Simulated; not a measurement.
# Tungsten, bcc under LDA: testing the k-point mesh

A convergence test of the k-point mesh. The geometry was relaxed under LDA beforehand and stays fixed; 8 values are run, from 2×2×2 to 20×20×20. Wanted are the values from which on the energy stays within 10 and 1 meV/atom, and the pressure within 0.5 GPa, of the last run. Within the series other settings stay, but some runs also write fields, which adds to their time. Spin polarisation is left out.

Computed with an electronic-structure code (DFT LDA, plane waves with PAW, scalar-relativistic, unless a step says otherwise).

**Experimental background.**

α-Tungsten is a body-centred cubic metal (Im-3m) whose partly filled 5d band binds it strongly, making it stiff and slow to expand on heating.

Synchrotron diffraction with Rietveld refinement gives a = 3.16047 ± 0.00006 Å for as-printed pure tungsten and 3.16162 ± 0.00004 Å for the tungsten matrix of an as-printed alloy with 0.5 ZrC, which has the larger microstrain [1]. Both lie 0.1–0.2 % below the usual room-temperature constant, far outside the fit errors. Thermal and zero-point expansion together make the room-temperature constant roughly 0.005 Å larger than a static one, so this offset matters in a comparison.

In a 20 nm film between HfO₂ layers on sapphire, the (110) spacing was 0.2252 nm at 1520 °C and 0.2239 nm after cooling to room temperature, with almost all the stress released [6]. Before that relaxation, the same kind of film expanded by 4 × 10⁻⁶ K⁻¹ up to 200 °C, which the source finds in good agreement with bulk tungsten [6]. Substrate curvature gives a mean of 5.1 × 10⁻⁶ K⁻¹ for a nanocrystalline film on silicon, in a study that finds expansion to depend on nanostructure [7]. The two coefficients also differ in direction, out of plane for the first and in plane for the second, and in temperature range.

Surface Brillouin spectroscopy on bulk polycrystalline tungsten, analysed as isotropic, gives E = 387 ± 17 GPa, G = 152.5 ± 4.5 GPa, K = 307 ± 16 GPa and a Poisson ratio of 0.288 ± 0.001, with K bounded above by the literature value [3]. An earlier static compression to 200 GPa, quoted in [2], also gives 307 GPa, with a pressure derivative of 4.53. Because of the bound, the match in K is weak confirmation. A sputtered layer squeezed between diamond micro-anvils reached a = 2.6659 ± 0.0015 Å, from which two equations of state give 423–516 GPa [2]. That point therefore cannot test an equation of state independently.

Hard X-ray photoemission at 5.93 keV on an argon-sputtered polycrystalline foil places the core levels, each to ± 0.05 eV, at 31.3 and 33.5 eV (4f₇/₂, 4f₅/₂), 36.9 and 47.6 eV (5p₃/₂, 5p₁/₂), 75.2 eV (5s), 243.4 and 255.9 eV (4d₅/₂, 4d₃/₂), 1806.3 and 1868.4 eV (3d₅/₂, 3d₃/₂), 2277.5 and 2571.3 eV (3p₃/₂, 3p₁/₂) and 2817.3 eV (3s) [4]. Soft X-ray positions differ by up to 0.3 eV, and the 3p and 3s lines are more than 10 eV wide [4]. An earlier Au Mα measurement, quoted in [4], put 3d₅/₂ at 1807.6 eV. These energies include relaxation around the core hole; semi-local Kohn–Sham eigenvalues lie shallower.

With the metal's L₃ edge set at 10206 eV, the 2p₃/₂ → 5d resonance of a metal disc peaks at 10208 eV, and an emission feature near −35 eV relative to the Fermi energy is assigned to the 4f orbitals alongside a calculated density of states [5]. The photoemission 4f energies are the sharper reference.

Sources

[1] "Alloying Effects on the Microstructure and Properties of Laser Additively Manufactured Tungsten Materials" (2023, arXiv:2311.02034)
[2] "Rapid Growth of Nanocrystalline Diamond on Single Crystal Diamond for Studies on Materials under Extreme Conditions" (2018, doi:10.1038/s41598-018-19915-9)
[3] "Amorphous, ultra-nano- and nano-crystalline tungsten-based coatings grown by Pulsed Laser Deposition: mechanical characterization by Surface Brillouin Spectroscopy" (2017, arXiv:1710.07581)
[4] "Lifetime effects and satellites in the photoelectron spectrum of tungsten metal" (2021, arXiv:2109.04761)
[5] "Comparative study of the around-Fermi electronic structure of 5d metals and metal-oxides by means of high-resolution X-ray emission and absorption spectroscopies" (2020, doi:10.1107/S1600577520003690)
[6] "Structural degradation of tungsten sandwiched in hafnia layers determined by in-situ XRD up to 1520 °C" (2021, doi:10.1038/s41598-021-82821-0)
[7] "Coefficient of thermal expansion of nanostructured tungsten based coatings assessed by thermally induced substrate curvature method" (2017, arXiv:1710.08183)

This is context; the session makes no direct comparison.

### Step 1. Starting point

It takes space group Im-3m (No. 229, cubic). The conventional cell has a = 3.135 Å, b = 3.135 Å, c = 3.135 Å, α = 90.00°, β = 90.00°, γ = 90.00°. W (site symmetry m-3m) is surrounded by 8 W at 2.72 Å.

Coordinates:

```xyz
1
Lattice="-1.5677 1.5677 1.5677 1.5677 -1.5677 1.5677 1.5677 1.5677 -1.5677" Properties=species:S:1:pos:R:3 pbc="T T T"
W     0.0000    0.0000    0.0000
```

### Step 2. With a k-mesh of 2×2×2

The run at 2×2×2.

input.yaml

```yaml
crystal:
  lattice:
    - [-1.567686725, 1.567686725, 1.567686725]
    - [1.567686725, -1.567686725, 1.567686725]
    - [1.567686725, 1.567686725, -1.567686725]
  atoms:
    - { symbol: W, position: [0.0, 0.0, 0.0] }
hamiltonian:
  xc: lda
  pseudopotentials:
    kind: paw
    paw:
      W: "pseudopotentials/W.paw"
basis:
  ecutwfc: 420
  fft_grid_basis: typed
kpoints:
  mp_grid: { grid: [2, 2, 2], shift: [0, 0, 0] }
magnetization:
  spin_polarized: false
scf:
  occupations: { method: fermi_dirac, width: 0.1 }
  lower_state_search: "off"
output:
  stress: true
  write_density: true
  write_potential: true
  elf: true
  volumetric_format: npy
```

On the command line:

```bash
$ dft run input.yaml --threads 2 --pin off --max-ram 5120MiB --backend cpu --events-out ev --progress --plain --runs-dir out
```

Standard output, shortened:

```text
Warning: <dir> the record states the generating functional pbe (its physics header spells it `PBE`), which answers neither for hamiltonian.xc's functional nor for the lda family's — results may be inconsistent (PPs are generated against a specific XC)
Warning: RAYON_NUM_THREADS=2 ignored (pool sized by the plan → 2); use --threads N
[...]
Pseudopotentials: kind: paw
Pseudopotential: W, paw, valence charge 14, recommended cutoff 420 eV (normal), <dir>
Functional definition: SPW92
[...]
Crystal: 1 atoms, lattice volume = 15.411 Å³
Basis set: ecut = 420 eV, 321 PW (Γ)
Bands: 11, of which v1, the nominal top of the filled ones, is band 7 counted from 1 (6 counted from 0)
Symmetry: 48 space group operations
Space group: Im-3m (ITA 229), of the structure as read, at distance tolerance 2.5e-5 Å
k-points: 3 of 8
[...]
SCF iter   1: F=—  HF=-10129.054905 eV  |F-HF|=—  |Δ(HF+E_count)|=         —  Δρ=4.35e-2  dr2=1.64e-1  ethr=1.77e-3  ⟨swp⟩=5.0  Hψ=178  notcnv=0
[...]
SCF iter   6: F=-10128.986905 eV  HF=-10128.986905 eV  |F-HF|=2.75e-10  |Δ(HF+E_count)|=   5.50e-8  Δρ=2.20e-6  dr2=4.67e-10  ethr=7.14e-10  ⟨swp⟩=9.3  Hψ=193  notcnv=0
[...]
SCF converged after 6 iterations
Free energy (F): -10128.986905 eV
[...]
E sigma→0 (E₀):  -10128.976842 eV
Entropy (-TS):   -0.020125 eV (-20.125 meV/atom)
Fermi energy:    24.325929 eV
[...]
--- Stress (GPa, compression-positive) ---
       15.470660       0.000000       0.000000
        0.000000      15.470660      -0.000000
       -0.000000      -0.000000      15.470660
  P = ⅓ Tr σ = 15.4707 GPa (154.707 kbar)
--- Band table (eV) ---
  k-point 0: bands = ["-51.8003", "-15.2693", "-15.2693", "-15.2693", "13.2533", "21.3719", "21.3719", "21.3719", "24.8621", "24.8621", "37.7249"]
[...]
```

Wall time 0.26 s (2 threads of Arm Neoverse V2, shared host); peak memory 0.24 GiB.

### Step 3. With a k-mesh of 4×4×4

The run at 4×4×4.

input.yaml: that of step 2 with these lines changed.

```diff
@@ -17,3 +17,3 @@
 kpoints:
-  mp_grid: { grid: [2, 2, 2], shift: [0, 0, 0] }
+  mp_grid: { grid: [4, 4, 4], shift: [0, 0, 0] }
 magnetization:
@@ -25,5 +25 @@
   stress: true
-  write_density: true
-  write_potential: true
-  elf: true
-  volumetric_format: npy
```

On the command line:

```bash
$ dft run input.yaml --threads 2 --pin off --max-ram 5120MiB --backend cpu --events-out ev --progress --plain --runs-dir out
```

Standard output, shortened:

```text
Warning: <dir> the record states the generating functional pbe (its physics header spells it `PBE`), which answers neither for hamiltonian.xc's functional nor for the lda family's — results may be inconsistent (PPs are generated against a specific XC)
Warning: RAYON_NUM_THREADS=2 ignored (pool sized by the plan → 2); use --threads N
[...]
[... 3 set-up lines as earlier in the session ...]
[...]
Crystal: 1 atoms, lattice volume = 15.411 Å³
Basis set: ecut = 420 eV, 321 PW (Γ)
Bands: 11, of which v1, the nominal top of the filled ones, is band 7 counted from 1 (6 counted from 0)
[... 2 set-up lines as earlier in the session ...]
k-points: 8 of 64
[...]
SCF iter   1: F=—  HF=-10129.714029 eV  |F-HF|=—  |Δ(HF+E_count)|=         —  Δρ=1.26e-2  dr2=1.93e-2  ethr=1.77e-3  ⟨swp⟩=5.0  Hψ=486  notcnv=0
[...]
SCF iter   6: F=-10129.705985 eV  HF=-10129.705985 eV  |F-HF|=1.58e-10  |Δ(HF+E_count)|=   7.85e-9  Δρ=1.53e-6  dr2=1.91e-10  ethr=1.10e-10  ⟨swp⟩=2.0  Hψ=290  notcnv=0
[...]
SCF converged after 6 iterations
Free energy (F): -10129.705985 eV
[...]
E sigma→0 (E₀):  -10129.699397 eV
Entropy (-TS):   -0.013174 eV (-13.174 meV/atom)
Fermi energy:    22.837480 eV
[...]
--- Stress (GPa, compression-positive) ---
       -0.757348      -0.000000      -0.000000
       -0.000000      -0.757348       0.000000
       -0.000000       0.000000      -0.757348
  P = ⅓ Tr σ = -0.7573 GPa (-7.573 kbar)
```

It took 0.26 s on 2 threads of Arm Neoverse V2, shared host; peak memory 0.24 GiB.

### Step 4. With a k-mesh of 5×5×5

The run at 5×5×5.

input.yaml: that of step 3 with these lines changed.

```diff
@@ -17,3 +17,3 @@
 kpoints:
-  mp_grid: { grid: [4, 4, 4], shift: [0, 0, 0] }
+  mp_grid: { grid: [5, 5, 5], shift: [0, 0, 0] }
 magnetization:
@@ -25 +25,5 @@
   stress: true
+  write_density: true
+  write_potential: true
+  elf: true
+  volumetric_format: npy
```

On the command line:

```bash
$ dft run input.yaml --threads 2 --pin off --max-ram 5120MiB --backend cpu --events-out ev --progress --plain --runs-dir out
```

Standard output, shortened:

```text
Warning: <dir> the record states the generating functional pbe (its physics header spells it `PBE`), which answers neither for hamiltonian.xc's functional nor for the lda family's — results may be inconsistent (PPs are generated against a specific XC)
Warning: RAYON_NUM_THREADS=2 ignored (pool sized by the plan → 2); use --threads N
[...]
[... 3 set-up lines as earlier in the session ...]
[...]
Crystal: 1 atoms, lattice volume = 15.411 Å³
Basis set: ecut = 420 eV, 321 PW (Γ)
Bands: 11, of which v1, the nominal top of the filled ones, is band 7 counted from 1 (6 counted from 0)
[... 2 set-up lines as earlier in the session ...]
k-points: 10 of 125
[...]
SCF iter   1: F=—  HF=-10129.897096 eV  |F-HF|=—  |Δ(HF+E_count)|=         —  Δρ=3.68e-3  dr2=8.50e-4  ethr=1.77e-3  ⟨swp⟩=5.0  Hψ=582  notcnv=0
[...]
SCF iter   6: F=-10129.896580 eV  HF=-10129.896580 eV  |F-HF|=4.73e-11  |Δ(HF+E_count)|=   7.32e-9  Δρ=6.60e-7  dr2=5.99e-11  ethr=1.20e-10  ⟨swp⟩=5.4  Hψ=584  notcnv=0
[...]
SCF converged after 6 iterations
Free energy (F): -10129.896580 eV
[...]
E sigma→0 (E₀):  -10129.891396 eV
Entropy (-TS):   -0.010367 eV (-10.367 meV/atom)
Fermi energy:    22.839524 eV
[...]
--- Stress (GPa, compression-positive) ---
        0.105457      -0.000000       0.000000
        0.000000       0.105457      -0.000000
        0.000000      -0.000000       0.105457
  P = ⅓ Tr σ = 0.1055 GPa (1.055 kbar)
--- Band table (eV; the first three rows and the last of 10) ---
  k-point 0: bands = ["-51.1130", "-14.6450", "-14.6450", "-14.6450", "13.2490", "21.6612", "21.6612", "21.6612", "25.2208", "25.2208", "37.6684"]
[...]
```

Wall time 0.3 s (2 threads of Arm Neoverse V2, shared host); peak memory 0.24 GiB.

[end of part 1 of 2]
